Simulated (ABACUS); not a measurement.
Crystal: NaFeO2.

```
CELL_PARAMETERS angstrom
1.50900 0.87122 5.33705
-1.50900 0.87122 5.33705
0.00000 -1.74245 5.33705
ATOMIC_POSITIONS crystal
Fe 0.50000 0.50000 0.50000
Na 0.00000 0.00000 0.00000
O 0.23486 0.23486 0.23486
O 0.76514 0.76514 0.76514
```

The cell is a database's computed one.

Program: ABACUS 3.10.1. Alike in all runs: task single point; spin collinear, ferromagnetic start; cell as given; smearing fermi-dirac 0.05 eV.

Order these runs on this cell by their pressure, lowest first.
A. level PBE+U; potentials or basis PseudoDojo NC SR 0.4.1 PBE standard, DZP LCAO (the cutoffs set its grid); U Fe d U = 2 eV; k mesh 5 × 5 × 5; cutoff (eV) 1361; SCF threshold on the density 1e-06; max SCF steps 120; eigensolver genelpa; mixing share 0.2; symmetry key -1; mesh quality coarse
B. level PBEsol; potentials or basis PseudoDojo NC SR 0.4.1 PBEsol standard, plane waves; k mesh 10 × 10 × 10; cutoff (eV) 1225; SCF threshold on the density 1e-08; max SCF steps 100; eigensolver dav; mixing share 0.4; symmetry key 1; mesh quality not flagged
C. level PBE+U; potentials or basis PseudoDojo NC SR 0.4.1 PBE standard, DZP LCAO (the cutoffs set its grid); U Fe d U = 8 eV; k mesh 5 × 5 × 5; cutoff (eV) 1361; SCF threshold on the density 1e-06; max SCF steps 120; eigensolver genelpa; mixing share 0.2; symmetry key -1; mesh quality coarse

B (-0.5 GPa), A (6.8 GPa), C (8.9 GPa).

Caveats: some runs use coarse meshes; a cell with one magnetic atom can't hold antiferromagnetic order, which such compounds often take; the atomic orbitals were generated for these runs and aren't a published set (some runs); the basis of atomic orbitals isn't converged, which shifts pressures, moduli and gaps (some runs).

Wall time of the runs with 4 atoms in the input: PBE+U single point (2 runs), 77 to 83 s each on 4 MPI ranks of Intel Xeon 6975P-C (Granite Rapids); PBEsol single point, 15 min on 4 MPI ranks of Intel Xeon Platinum 8259CL (Skylake/Cascade Lake). Launch command: `OMP_NUM_THREADS=1 mpirun -np 4 abacus > log`. This isn't a like-for-like benchmark. The hosts were shared with other jobs.
